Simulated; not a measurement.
Point defect: Zr on a Ge site in Ge

Level of theory: DFT PBEsol, scalar-relativistic, plane waves, PAW. (420 eV cutoff, 3×3×3 k-mesh, Gaussian smearing of 0.10 eV, no spin polarisation)

Host crystal, relaxed:

```
CELL_PARAMETERS angstrom
3.99697 0.00000 0.00000
-1.99848 3.46148 0.00000
0.00000 0.00000 6.59637
ATOMIC_POSITIONS crystal
Ge 0.66667 0.33333 0.06291
Ge 0.33333 0.66667 0.56291
Ge 0.66667 0.33333 0.43709
Ge 0.33333 0.66667 0.93709
```

Supercell of 32 atoms, rows in host cell vectors: 2 1 1; -2 -1 1; 0 -2 -1. Atoms relax at the host's cell, keeping the symmetry that the supercell leaves at the site. The cell is small, so energies carry finite-size errors of tenths of an eV. The host is a metal.

Defect: Zr on a Ge site, charge 0.

Command:

```bash
dft run input.yaml --threads 4 --pin off --max-ram 10240MiB --backend cpu --events-out ev --progress --plain --runs-dir out
```

The input:

```yaml
crystal:
  lattice:
    - [5.9954517985, 3.4614757098, 6.5963651289]
    - [-5.9954517985, -3.4614757098, 6.5963651289]
    - [3.9969678657, -6.9229514196, -6.5963651289]
  atoms:
    - { symbol: Zr, position: [0.3231225949, 0.4897892615, 0.75] }
    - { symbol: Ge, position: [0.5731225949, 0.7397892615, 0.25] }
    - { symbol: Ge, position: [0.4481225949, 0.1147892615, 0.5] }
    - { symbol: Ge, position: [0.9481225949, 0.6147892615, 0.5] }
    - { symbol: Ge, position: [0.1981225949, 0.8647892615, 1.0] }
    - { symbol: Ge, position: [0.6981225949, 0.3647892615, 1.0] }
    - { symbol: Ge, position: [0.8231225949, 0.9897892615, 0.75] }
    - { symbol: Ge, position: [0.0731225949, 0.2397892615, 0.25] }
    - { symbol: Ge, position: [0.3647892615, 0.6981225949, 0.5] }
    - { symbol: Ge, position: [0.6147892615, 0.9481225949, 0.0] }
    - { symbol: Ge, position: [0.4897892615, 0.3231225949, 0.25] }
    - { symbol: Ge, position: [0.9897892615, 0.8231225949, 0.25] }
    - { symbol: Ge, position: [0.2397892615, 0.0731225949, 0.75] }
    - { symbol: Ge, position: [0.7397892615, 0.5731225949, 0.75] }
    - { symbol: Ge, position: [0.8647892615, 0.1981225949, 0.5] }
    - { symbol: Ge, position: [0.1147892615, 0.4481225949, 0.0] }
    - { symbol: Ge, position: [0.5102107385, 0.6768774051, 0.75] }
    - { symbol: Ge, position: [0.7602107385, 0.9268774051, 0.25] }
    - { symbol: Ge, position: [0.6352107385, 0.3018774051, 0.5] }
    - { symbol: Ge, position: [0.1352107385, 0.8018774051, 0.5] }
    - { symbol: Ge, position: [0.3852107385, 0.0518774051, 1.0] }
    - { symbol: Ge, position: [0.8852107385, 0.5518774051, 1.0] }
    - { symbol: Ge, position: [0.0102107385, 0.1768774051, 0.75] }
    - { symbol: Ge, position: [0.2602107385, 0.4268774051, 0.25] }
    - { symbol: Ge, position: [0.5518774051, 0.8852107385, 0.5] }
    - { symbol: Ge, position: [0.8018774051, 0.1352107385, 0.0] }
    - { symbol: Ge, position: [0.6768774051, 0.5102107385, 0.25] }
    - { symbol: Ge, position: [0.1768774051, 0.0102107385, 0.25] }
    - { symbol: Ge, position: [0.4268774051, 0.2602107385, 0.75] }
    - { symbol: Ge, position: [0.9268774051, 0.7602107385, 0.75] }
    - { symbol: Ge, position: [0.0518774051, 0.3852107385, 0.5] }
    - { symbol: Ge, position: [0.3018774051, 0.6352107385, 0.0] }
basis:
  ecutwfc: 420
  xc_grid: 2
kpoints:
  mp_grid: { grid: [3, 3, 3], shift: [0.0, 0.0, 0.0] }
hamiltonian:
  xc: pbesol
scf:
  occupations: { method: gaussian, width: 0.1 }
output:
  forces: true
  stress: false
  eigenvalues: true
  write_density: true
  write_potential: true
  elf: true
  volumetric_format: npy
relax:
  adjacent_minimum: "off"
  f_tol: 0.025
  max_steps: 45
```

From the output:

```
Warning: RAYON_NUM_THREADS=4 ignored (pool sized by the plan → 4); use --threads N
Crystal: 32 atoms, lattice volume = 730.107 Å³
Basis set: ecut = 420 eV, 14223 PW (Γ), exchange–correlation on 128×128×144 points (8 copies of the dense FFT grid, shifted against one another)
Bands: 268, of which v1, the nominal top of the filled ones, is band 223 counted from 1 (222 counted from 0)
Symmetry: 2 space group operations
Space group: Cm (ITA 8), of the structure as read, at distance tolerance 9.0e-5 Å
k-points: 10 of 27 (time reversal used)
relax step   1: F+E_penalty+E_count = -135984.28198756 eV  Δ(F+E_penalty+E_count) = +0.000e0 eV  max|allowed force component| = 1.847e0 eV/Å  Δτ_max = 0.0000 Å
relax step   2: F+E_penalty+E_count = -135984.79923207 eV  Δ(F+E_penalty+E_count) = -5.172e-1 eV  max|allowed force component| = 4.127e-1 eV/Å  Δτ_max = 0.1991 Å
relax step   3: F+E_penalty+E_count = -135984.83085912 eV  Δ(F+E_penalty+E_count) = -3.163e-2 eV  max|allowed force component| = 2.773e-1 eV/Å  Δτ_max = 0.1213 Å
relax step   4: F+E_penalty+E_count = -135984.85684090 eV  Δ(F+E_penalty+E_count) = -2.598e-2 eV  max|allowed force component| = 3.164e-2 eV/Å  Δτ_max = 0.0499 Å
relax step   5: F+E_penalty+E_count = -135984.85713834 eV  Δ(F+E_penalty+E_count) = -2.974e-4 eV  max|allowed force component| = 4.876e-3 eV/Å  Δτ_max = 0.0054 Å
SCF converged after 6 iterations
Free energy (F): -135984.857138 eV
E sigma→0 (E₀):  -135984.855965 eV
Fermi energy:    8.488062 eV
```

The relaxation gained 0.58 eV in 5 steps. It took 10 min on 4 threads of Arm Neoverse V1, on a shared host, peak memory 4.3 GiB.